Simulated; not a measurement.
The cell is Mg2SnO4 (Fd-3m) from a database structure; cell and atoms were relaxed with r2SCAN. Space group Fd-3m (No. 227), cubic; a = 8.572 Å in the conventional setting, 11.25 Å³ an atom. Mg has 6 O at 2.08 Å; Sn has 4 O at 1.97 Å; O has 1 Sn at 1.97 Å and 3 Mg at 2.08 Å.

```cif
data_structure
_symmetry_space_group_name_H-M 'Fd-3m:1'
_symmetry_Int_Tables_number 227
_cell_length_a 8.5718
_cell_length_b 8.5718
_cell_length_c 8.5718
_cell_angle_alpha 90.000
_cell_angle_beta 90.000
_cell_angle_gamma 90.000
_cell_volume 629.82
loop_
_atom_site_label
_atom_site_type_symbol
_atom_site_symmetry_multiplicity
_atom_site_Wyckoff_symbol
_atom_site_fract_x
_atom_site_fract_y
_atom_site_fract_z
_atom_site_occupancy
Mg1 Mg 16 c 0.87500 0.87500 0.12500 1
Sn1 Sn 8 b 0.25000 0.75000 0.25000 1
O1 O 32 e 0.11743 0.88257 0.11743 1
```

4 runs of a plane-wave code on this cell differ in the functional (and in the settings that go with it). Levels are in eV from each run's valence top; v1 is the last filled band, c1 the first empty one.

Run A, mean stress 0.0 GPa (compression positive):
```
point     v2     v1    c1    c2
    Γ   0.00   0.00  2.73  4.85
    X  -0.34  -0.34  5.14  5.14
    U  -0.54  -0.24  5.09  5.20
    L  -0.24  -0.24  4.58  4.89
    W  -0.45  -0.45  5.19  5.19
```

Run B, mean stress -0.7 GPa (compression positive):
```
point     v2     v1    c1    c2
    Γ   0.00   0.00  4.49  6.75
    X  -0.42  -0.42  7.11  7.11
    U  -0.63  -0.29  7.07  7.17
    L  -0.29  -0.29  6.51  6.78
    W  -0.52  -0.52  7.17  7.17
```

Run C, mean stress +5.6 GPa (compression positive):
```
point     v2     v1    c1    c2
    Γ   0.00   0.00  2.15  4.16
    X  -0.31  -0.31  4.56  4.56
    U  -0.51  -0.22  4.52  4.61
    L  -0.23  -0.23  4.02  4.28
    W  -0.43  -0.43  4.61  4.61
```

Run D, mean stress -0.7 GPa (compression positive):
```
point     v2     v1    c1    c2
    Γ   0.00   0.00  3.77  6.00
    X  -0.40  -0.40  6.35  6.35
    U  -0.61  -0.28  6.30  6.41
    L  -0.28  -0.28  5.75  6.03
    W  -0.51  -0.51  6.41  6.41
```

Task: Match the runs to PBE, r2SCAN, HSE06, PBE0.

Result: A is r2SCAN, B is PBE0, C is PBE, D is HSE06. In order of the gap: PBE 2.15, r2SCAN 2.73, HSE06 3.77, PBE0 4.49 eV. The stress vanishes for r2SCAN, which relaxed the cell.

No spin polarisation and no zero-point or thermal motion.

No spin-orbit coupling is included; it can move band edges with weight on the heavy atoms by tenths of an eV.

The stress of a hybrid is loosely converged in these runs.

The meshes of the hybrids are coarse, so their gaps aren't converged to the digits shown.

Wall-clock times with 14 atoms in the input: PBE band structure, 6.5 s; PBE relaxation, 8.7 s; r2SCAN single point, 12 s; r2SCAN relaxation, 15 s; HSE06 single point, 66 s; PBE0 single point, 1.9 min. They ran on one NVIDIA H100 GPU, with 2 threads of AMD EPYC 7R13 (Zen 3). The times give a sense of scale, and aren't a controlled comparison. The hosts were shared with other jobs. The program was a development build.
